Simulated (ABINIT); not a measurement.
# HfS2 (P-3m1) in ABINIT: notebook

The runs below take HfS2 through equation of state, band structure, with PBE, WC, r2SCAN.

All numbers are computed with ABINIT 10.8.3 (patched build); they aren't measurements. Logs are shortened: lines on timing, memory, paths and dates and some standing lists are left out, and cuts for length are marked. The log counts tension as positive stress, the text compression.

## 1. Starting point

The structure is trigonal, space group P-3m1 (No. 164). Conventional cell: a = 3.640 Å, b = 3.640 Å, c = 6.056 Å, α = 90.00°, β = 90.00°, γ = 120.00°. Hf (site symmetry -3m) has 6 S at 2.54 Å as nearest neighbours. S (site symmetry 3m) is surrounded by 3 Hf at 2.54 Å.

The cell is a database's computed one.

## 2. Equation of state, PBE

Input file run.abi:

```
# Datasets: one volume each
ndtset 7
getwfk -1
scalecart1 3*0.9795861087
scalecart2 3*0.9864848297
scalecart3 3*0.9932883884
scalecart4 3*1.0000000000
scalecart5 3*1.0066227096
scalecart6 3*1.0131594038
scalecart7 3*1.0196128224

# Pseudopotentials
pp_dirpath "./"
pseudos "Hf.GGA_PBE-JTH.xml, S.GGA_PBE-JTH.xml"

# Structure
acell 6.8779684858 6.8779684858 11.4433545989
rprim
     1.0000000000     0.0000000000     0.0000000000
    -0.5000000000     0.8660254038     0.0000000000
     0.0000000000     0.0000000000     1.0000000000
ntypat 2
znucl 72 16
natom 3
typat 1 2 2
xred
     0.0000000000     0.0000000000     0.0000000000
     0.3333333333     0.6666666667     0.2360479500
     0.6666666667     0.3333333333     0.7639520500

# Plane-wave basis
ecut 20.0
pawecutdg 40.0
pawxcdev 0

# k points
kptopt 1
ngkpt 8 8 5
nshiftk 1
shiftk 0.0 0.0 0.0

# Exchange and correlation
ixc 11

# Bands and occupations
nband 16
occopt 3
tsmear 0.05 eV

# SCF cycle
nstep 100
tolvrs 1.0e-9

# Output
iomode 3
prtwf 1
prtden 0
prteig 0
prtebands 0
```

Potentials or basis: JTH PAW PBE v2.0.

Command:

```
abinit run.abi > log 2>&1
```

run.abo:

```text
.Version 10.8.3 of ABINIT
 DATASET    1 : space group P-3 m 1 (#164); Bravais hP (primitive hexag.)
================================================================================
 Values of the parameters that define the memory need for DATASET  1.
     intxc =       0    ionmov =       0      iscf =      17    lmnmax =      18
     lnmax =       6     mgfft =      48  mpssoang =       3    mqgrid =    3192
     natom =       3  nloc_mem =       2    nspden =       1   nspinor =       1
    nsppol =       1      nsym =      12    n1xccc =       1    ntypat =       2
    occopt =       3   xclevel =       2
       mpw =        1893          nfft =       43200          nkpt =          40
 PAW method is used; the additional fine FFT grid is defined by:
   mgfftf=        64    nfftf =    102400
================================================================================
================================================================================
[... 71 lines left out ...]
 DATASET    7 : space group P-3 m 1 (#164); Bravais hP (primitive hexag.)
================================================================================
 Values of the parameters that define the memory need for DATASET  7.
     intxc =       0    ionmov =       0      iscf =      17    lmnmax =      18
     lnmax =       6     mgfft =      48  mpssoang =       3    mqgrid =    3322
     natom =       3  nloc_mem =       2    nspden =       1   nspinor =       1
    nsppol =       1      nsym =      12    n1xccc =       1    ntypat =       2
    occopt =       3   xclevel =       2
       mpw =        2143          nfft =       43200          nkpt =          40
 PAW method is used; the additional fine FFT grid is defined by:
   mgfftf=        72    nfftf =    115200
================================================================================
================================================================================

--------------------------------------------------------------------------------
------------- Echo of variables that govern the present computation ------------
--------------------------------------------------------------------------------
 -outvars: echo values of preprocessed input variables --------
            acell      6.8779684858E+00  6.8779684858E+00  1.1443354599E+01 Bohr
              amu      1.78490000E+02  3.20660000E+01
             ecut      2.00000000E+01 Hartree
           getwfk          -1
              ixc          11
           jdtset        1    2    3    4    5    6    7
         kptrlatt        8    0    0      0    8    0      0    0    5
          kptrlen1     5.39004991E+01
          kptrlen2     5.42800926E+01
          kptrlen3     5.46544499E+01
          kptrlen4     5.50237479E+01
          kptrlen5     5.53881542E+01
          kptrlen6     5.57478276E+01
          kptrlen7     5.61029189E+01
            natom           3
            nband          16
           ndtset           7
[... 86 lines left out ...]
             xred      0.0000000000E+00  0.0000000000E+00  0.0000000000E+00
                       3.3333333333E-01  6.6666666667E-01  2.3604795000E-01
                       6.6666666667E-01  3.3333333333E-01  7.6395205000E-01
            znucl       72.00000   16.00000

================================================================================

 chkinp: Checking input parameters for consistency, jdtset=   1.

 chkinp: Checking input parameters for consistency, jdtset=   2.
[... 52 lines left out ...]
- pspini: atom type   2  psp file is ./S.GGA_PBE-JTH.xml
 Pseudopotential format is: paw10
 basis_size (lnmax)=  4 (lmn_size=  8), orbitals=   0   0   1   1
 Spheres core radius: rc_sph= 1.90380259
 Shapefunction is SIN type: shapef(r)=[sin(pi*r/rshp)/(pi*r/rshp)]**2
 Radius for shape functions =  1.40128485
 Compensation charge density is not taken into account in XC energy/potential

   2.38316008E+03                                ecore*ucvol(ha*bohr**3)
--------------------------------------------------------------------------------

================================================================================

--- !BeginCycle
iteration_state: {dtset: 1, }
solver: {iscf: 17, nstep: 100, nline: 4, wfoptalg: 10, }
tolerances: {tolvrs: 1.00E-09, }
...
[... 1405 lines left out ...]
-Cartesian components of stress tensor (GPa)         [Pressure= -3.5994E+00 GPa]
- sigma(1 1)=  4.14862462E+00  sigma(3 2)=  0.00000000E+00
- sigma(2 2)=  4.14862461E+00  sigma(3 1)=  0.00000000E+00
- sigma(3 3)=  2.50091636E+00  sigma(2 1)=  0.00000000E+00

== END DATASET(S) ==============================================================
================================================================================

 -outvars: echo values of variables after computation  --------
            acell      6.8779684858E+00  6.8779684858E+00  1.1443354599E+01 Bohr
           etotal1    -7.0852555184E+01
           etotal2    -7.0854846649E+01
           etotal3    -7.0856364956E+01
           etotal4    -7.0857189002E+01
           etotal5    -7.0857382565E+01
           etotal6    -7.0857006125E+01
           etotal7    -7.0856118813E+01
            fcart1    -0.0000000000E+00 -0.0000000000E+00 -0.0000000000E+00
                       3.1971743718E-28 -1.8458894842E-28  1.9619063181E-02
                      -3.1971743718E-28  1.8458894842E-28 -1.9619063181E-02
            fcart2     5.2913596294E-29  3.0549679064E-29 -0.0000000000E+00
                       5.2913596294E-29  3.9714582783E-28  1.3584064815E-02
                      -1.0582719259E-28 -4.2769550689E-28 -1.3584064815E-02
            fcart3    -1.5765348907E-28 -2.1238299682E-28 -1.1564823173E-18
                      -3.1530697815E-28  6.0680856236E-28  8.1941550084E-03
                       4.7296046722E-28 -3.9442556553E-28 -8.1941550084E-03
            fcart4     5.2198460029E-29  3.0136794949E-29 -0.0000000000E+00
[... 52 lines left out ...]
           xangst3     0.0000000000E+00  0.0000000000E+00  0.0000000000E+00
                      -4.5856512267E-16  2.0872575732E+00  1.4198095077E+00
                       1.8076180826E+00  1.0436287866E+00  4.5951103749E+00
           xangst4     0.0000000000E+00  0.0000000000E+00  0.0000000000E+00
                       1.0173469168E-16  2.1013610927E+00  1.4294031062E+00
                       1.8198320888E+00  1.0506805463E+00  4.6261593597E+00
           xangst5     0.0000000000E+00  0.0000000000E+00  0.0000000000E+00
                      -4.5946315342E-16  2.1152777970E+00  1.4388696278E+00
                       1.8318843082E+00  1.0576388985E+00  4.6567970697E+00
           xangst6     0.0000000000E+00  0.0000000000E+00  0.0000000000E+00
                       2.7831981225E-17  2.1290137518E+00  1.4482131988E+00
                       1.8437799941E+00  1.0645068759E+00  4.6870368588E+00
           xangst7     0.0000000000E+00  0.0000000000E+00  0.0000000000E+00
                      -4.6033800265E-16  2.1425747146E+00  1.4574377354E+00
                       1.8555241323E+00  1.0712873573E+00  4.7168914017E+00
             xred      0.0000000000E+00  0.0000000000E+00  0.0000000000E+00
                       3.3333333333E-01  6.6666666667E-01  2.3604795000E-01
                       6.6666666667E-01  3.3333333333E-01  7.6395205000E-01
 Calculation completed.
```

Wall time 4.4 min (1 thread of Arm Neoverse V2, shared host); peak memory 0.19 GiB.

Results:

```yaml
Equilibrium_volume: 23.54 Å³/atom
Bulk_modulus_at_fixed_shape_and_positions: 92 GPa
Pressure_derivative_of_the_bulk_modulus: 4.1
```

Energy against volume, from the lowest point:
| volume (Å³/atom) | energy (meV/atom) |
| --- | --- |
| 21.768 | 43.79 |
| 22.231 | 23.00 |
| 22.694 | 9.23 |
| 23.157 | 1.76 |
| 23.620 | 0.00 |
| 24.084 | 3.41 |
| 24.547 | 11.46 |

Caveat: pressures at fixed basis lie under the slope of the energies; the cell was scaled at fixed shape and fractional positions, which overstates the stiffness of a crystal with free parameters, most of all of layers and chains; this functional lacks dispersion, which binds the layers, so the pressure and a relaxed spacing across them are unreliable.

## 3. Equation of state, WC

Input file run.abi:

```
# Datasets: one volume each
ndtset 7
getwfk -1
scalecart1 3*0.9795861087
scalecart2 3*0.9864848297
scalecart3 3*0.9932883884
scalecart4 3*1.0000000000
scalecart5 3*1.0066227096
scalecart6 3*1.0131594038
scalecart7 3*1.0196128224

# Pseudopotentials
pp_dirpath "./"
pseudos "Hf.upf, S.upf"

# Structure
acell 3*1.0
rprim
     6.8779684858     0.0000000000     0.0000000000
    -3.4389842429     5.9564954351     0.0000000000
     0.0000000000     0.0000000000    11.4433545989
ntypat 2
znucl 72 16
natom 3
typat 1 2 2
xred
     0.0000000000     0.0000000000     0.0000000000
     0.3333333333     0.6666666667     0.2360479500
     0.6666666667     0.3333333333     0.7639520500

# Plane-wave basis
ecut 29.0

# k points
kptopt 1
ngkpt 8 8 5
nshiftk 1
shiftk 0.0 0.0 0.0

# Exchange and correlation
ixc 23

# Bands and occupations
nband 16
occopt 3
tsmear 0.05 eV

# SCF cycle
nstep 100
tolvrs 1.0e-10

# Output
iomode 3
prtwf 1
prtden 0
prteig 0
prtebands 0
enunit 2
```

Potentials or basis: PseudoDojo NC SR PBEsol v0.4.1 standard.

Command:

```
abinit run.abi > log 2>&1
```

run.abo:

```text
.Version 10.8.3 of ABINIT
 DATASET    1 : space group P-3 m 1 (#164); Bravais hP (primitive hexag.)
================================================================================
 Values of the parameters that define the memory need for DATASET  1.
     intxc =       0    ionmov =       0      iscf =       7    lmnmax =       8
     lnmax =       8     mgfft =      60  mpssoang =       4    mqgrid =    3001
     natom =       3  nloc_mem =       1    nspden =       1   nspinor =       1
    nsppol =       1      nsym =      12    n1xccc =    2501    ntypat =       2
    occopt =       3   xclevel =       2
       mpw =        3300          nfft =       77760          nkpt =          40
================================================================================
================================================================================
[... 61 lines left out ...]
 DATASET    7 : space group P-3 m 1 (#164); Bravais hP (primitive hexag.)
================================================================================
 Values of the parameters that define the memory need for DATASET  7.
[... 1351 lines left out ...]
            fcart4     5.2198460029E-29 -9.0410384848E-29 -0.0000000000E+00
[... 52 lines left out ...]
           xangst3     0.0000000000E+00  0.0000000000E+00  0.0000000000E+00
                      -5.7193279662E-17  2.0872575732E+00  1.4198095077E+00
                       1.8076180826E+00  1.0436287866E+00  4.5951103749E+00
           xangst4     0.0000000000E+00  0.0000000000E+00  0.0000000000E+00
                       1.0173469168E-16  2.1013610926E+00  1.4294031062E+00
                       1.8198320888E+00  1.0506805463E+00  4.6261593597E+00
           xangst5     0.0000000000E+00  0.0000000000E+00  0.0000000000E+00
                      -4.5946315342E-16  2.1152777969E+00  1.4388696278E+00
                       1.8318843082E+00  1.0576388985E+00  4.6567970697E+00
           xangst6     0.0000000000E+00  0.0000000000E+00  0.0000000000E+00
                      -3.8156941913E-16  2.1290137518E+00  1.4482131988E+00
                       1.8437799941E+00  1.0645068759E+00  4.6870368588E+00
           xangst7     0.0000000000E+00  0.0000000000E+00  0.0000000000E+00
                      -4.6033800265E-16  2.1425747146E+00  1.4574377354E+00
                       1.8555241323E+00  1.0712873573E+00  4.7168914017E+00
             xred      0.0000000000E+00  0.0000000000E+00  0.0000000000E+00
                       3.3333333333E-01  6.6666666667E-01  2.3604795000E-01
                       6.6666666667E-01  3.3333333333E-01  7.6395205000E-01
 Calculation completed.
```

Run time: 8.7 min. Hardware: 1 thread of Arm Neoverse V2, shared host; peak memory 0.14 GiB.

Results:

| Item | Value |
| --- | --- |
| Equilibrium volume | 22.82 Å³/atom |
| Bulk modulus at fixed shape and positions | 97 GPa |
| Pressure derivative of the bulk modulus | 4.1 |

Energy against volume, from the lowest point:
```
volume (Å³/atom)  energy (meV/atom)
          21.768              15.85
          22.231               4.66
          22.694               0.00
          23.157               1.22
          23.620               7.75
          24.084              19.07
          24.547              34.71
```

Caveat: pressures at fixed basis lie under the slope of the energies; the cell was scaled at fixed shape and fractional positions, which overstates the stiffness of a crystal with free parameters, most of all of layers and chains; the potentials were made for another functional, which shifts forces and pressure; this functional lacks dispersion, which binds the layers, so the pressure and a relaxed spacing across them are unreliable. Spin-orbit coupling is left out, which matters for the levels of Hf.

## 4. Band structure, r2SCAN

Input file run.abi:

```
# Datasets: ground state, then fixed potential
ndtset 2

# Pseudopotentials
pp_dirpath "./"
pseudos "Hf.upf, S.upf"

# Structure
acell 6.8779684858 6.8779684858 11.4433545989
rprim
     1.0000000000     0.0000000000     0.0000000000
    -0.5000000000     0.8660254038     0.0000000000
     0.0000000000     0.0000000000     1.0000000000
ntypat 2
znucl 72 16
natom 3
typat 1 2 2
xred
     0.0000000000     0.0000000000     0.0000000000
     0.3333333333     0.6666666667     0.2360479500
     0.6666666667     0.3333333333     0.7639520500

# Plane-wave basis
ecut 35.0

# Exchange and correlation
ixc -497498
usekden 1
nc_xccc_gspace 1
boxcutmin 3.0

# Bands and occupations
occopt 3
tsmear 0.05 eV

# SCF cycle
nstep 100

# Output
iomode 3
prtwf 0
prteig 0
prtebands 0
prtden1 1
prtkden1 1

# Dataset 1
kptopt1 1
ngkpt1 8 8 5
nshiftk1 1
shiftk1 0.0 0.0 0.0
nband1 16
tolvrs1 1.0e-9

# Dataset 2: bands along G-M-K-G-A-L-H-A
iscf2 -2
getden2 1
getkden2 1
nband2 22
nbdbuf2 4
tolwfr2 1.0e-11
kptopt2 -7
ndivsm2 5
prteig2 1
kptbounds2
     0.0000000000     0.0000000000     0.0000000000
     0.5000000000     0.0000000000     0.0000000000
     0.3333333333     0.3333333333     0.0000000000
     0.0000000000     0.0000000000     0.0000000000
     0.0000000000     0.0000000000     0.5000000000
     0.5000000000     0.0000000000     0.5000000000
     0.3333333333     0.3333333333     0.5000000000
     0.0000000000     0.0000000000     0.5000000000
```

Potentials or basis: PseudoDojo NC SR PBE v0.5 standard.

Command:

```
abinit run.abi > log 2>&1
```

Run time: 29 min. Hardware: 1 thread of Arm Neoverse V2, shared host; peak memory 0.26 GiB.

Results (log left out):

```
Free energy                                           : -2174.4809 eV
Pressure                                              : -0.1 GPa
Largest force                                         : 0.036 eV/Å
Band gap on the k mesh                                : 1.51 eV, indirect (least direct gap 2.24 eV)
Band gap along the path                               : 1.49 eV, indirect (least direct gap 2.29 eV)
Valence electrons inside the program's atomic spheres : Hf 8.35; S 3.98
```

Forces in eV/Å, atoms in the order of the input:
```
Hf   0.000  0.000  0.000
S    0.000  0.000 -0.036
S    0.000  0.000  0.036
```

Stress tensor (GPa, compression positive):
```
-0.18  0.00  0.00
 0.00 -0.18  0.00
 0.00  0.00 -0.04
```

Levels at the corners of the path, in eV from the valence-band top:
```
point  band 10  band 11  band 12  band 13  band 14  band 15
    Γ    -0.06    -0.06    -0.06     2.30     2.30     3.04
    M    -2.42    -1.79    -1.29     1.63     4.34     4.39
    K    -2.08    -2.08    -1.67     2.94     4.06     4.06
    Γ    -0.06    -0.06    -0.06     2.30     2.30     3.04
    A    -1.63    -0.15    -0.15     2.27     2.27     3.32
    L    -2.32    -1.11    -0.93     1.49     4.33     4.43
    H    -2.08    -1.82    -1.82     3.11     3.78     3.78
    A    -1.63    -0.15    -0.15     2.27     2.27     3.32
```

Caveat: a meta-GGA on potentials with a model core is unreliable; a meta-GGA on norm-conserving files made for a GGA shifts volumes by about 1 %; the potentials were made for another functional, which shifts forces and pressure; spin-orbit coupling is left out, which moves the levels of the heavy elements. r2SCAN opens gaps a little over a GGA but as a rule still falls short of measured ones.

## 5. Overview

| task | level | potentials or basis | cutoff (eV) | fine-grid cutoff | V0 of scaled cells (Å³/atom) | B0 (GPa) |
| --- | --- | --- | --- | --- | --- | --- |
| equation of state | PBE | JTH PAW PBE v2.0 | 544 | 1088.46 eV | 23.54 | 92 |
| equation of state | WC | PseudoDojo NC SR PBEsol v0.4.1 standard | 789 | - | 22.82 | 97 |
| band structure | r2SCAN | PseudoDojo NC SR PBE v0.5 standard | 952 | - | - | - |

Alike in all rows: no spin polarisation; cell as given; k mesh 8 × 8 × 5; smearing fermi-dirac 0.05 eV.

Caveats: pressures at fixed basis lie under the slope of the energies (some runs); the cell was scaled at fixed shape and fractional positions, which overstates the stiffness of a crystal with free parameters, most of all of layers and chains (some runs); this functional lacks dispersion, which binds the layers, so the pressure and a relaxed spacing across them are unreliable (some runs); the potentials were made for another functional, which shifts forces and pressure (some runs); a meta-GGA on potentials with a model core is unreliable (some runs); a meta-GGA on norm-conserving files made for a GGA shifts volumes by about 1 % (some runs); spin-orbit coupling is left out, which moves the levels of the heavy elements (some runs).

Absolute energies hang on the potentials; compare differences alone.
